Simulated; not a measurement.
Runs of the program on CuPd. The structure is trigonal, space group R-3m (No. 166). The conventional cell has a = 2.709 Å, b = 2.709 Å, c = 12.657 Å, α = 90.00°, β = 90.00°, γ = 120.00°. Pd (site symmetry -3m) has 6 Cu at 2.63 Å and 6 Pd at 2.71 Å as nearest neighbours. Cu (site symmetry -3m) has 6 Pd at 2.63 Å and 6 Cu at 2.71 Å as nearest neighbours. The cell comes from a database or a generator and needn't be the stable form of this composition.

| task | level | spin | cell | k mesh | points for each segment of the path | gap on the mesh (eV) | pressure (GPa) | relaxed volume (Å³/atom) |
| --- | --- | --- | --- | --- | --- | --- | --- | --- |
| single point | B3LYP | off | as given | 6 × 6 × 6 | - | none | 10.8 | - |
| relaxation of cell and atoms | HSE03 | off | relaxed | 6 × 6 × 6 | - | none | 0.0 | (b) |
| band structure | HSE06 | off | as given | 6 × 6 × 6 | 4 | none | 2.0 | - |
| relaxation of cell and atoms | PBE0 | off | relaxed | 6 × 6 × 6 | - | none | 0.0 | 13.56 |
| single point | PBE0 | off | as given | 6 × 6 × 6 | - | none | 1.8 | - |
| single point | HF | off | as given | 6 × 6 × 6 | - | none | 23.5 | - |
| relaxation of cell and atoms | HSEsol | off | relaxed | 6 × 6 × 6 | - | none | 0.0 | 13.08 |
| single point | HSE06 | SOC, no magnetisation | as given | 5 × 5 × 5 | - | none | (a) | - |

Alike in all rows: potentials or basis built-in PAW; cutoff (eV) 420; smearing fermi-dirac 0.05 eV; the mesh is coarse, so values aren't converged.

Problem. Fill in the values left out.

Solution. (a) 3.9; (b) 13.60.

Caveats: all runs use coarse meshes; the PAW data sets come from PBE, with cores solved anew for the run's functional, which leaves a small shift of forces and pressure; the thresholds are loose for stress (some runs); the plane-wave basis is chosen anew once the cell has moved, so the energies of steps on either side of that aren't comparable (some runs); so large a pressure means that the cell lies far from this level's equilibrium, or that cutoff or potentials fall short (some runs).

A k mesh can miss the band edges, and rows without SOC leave out spin-orbit coupling on Pd.

A gap of «none» marks a metal or a gap under the smearing width.

Run times: 8 timed runs behind this (inputs of 2 atoms) needed 17 s to 3.6 min of wall time each (median 2.6 min), on 2 threads of various AMD EPYC, Arm Neoverse and Intel Xeon processors, plus one NVIDIA H100 GPU for 5 of the runs. Of these: PBE0 single point, 17 s on one NVIDIA H100 GPU, with 2 threads; HSEsol cell relaxation, 1.8 min on one NVIDIA H100 GPU, with 2 threads; HSE03 cell relaxation, 2.8 min on 2 threads; B3LYP single point, 3.6 min on one NVIDIA H100 GPU, with 2 threads. The times give a sense of scale, and aren't a controlled comparison. The hosts were shared with other jobs. The program was a development build.
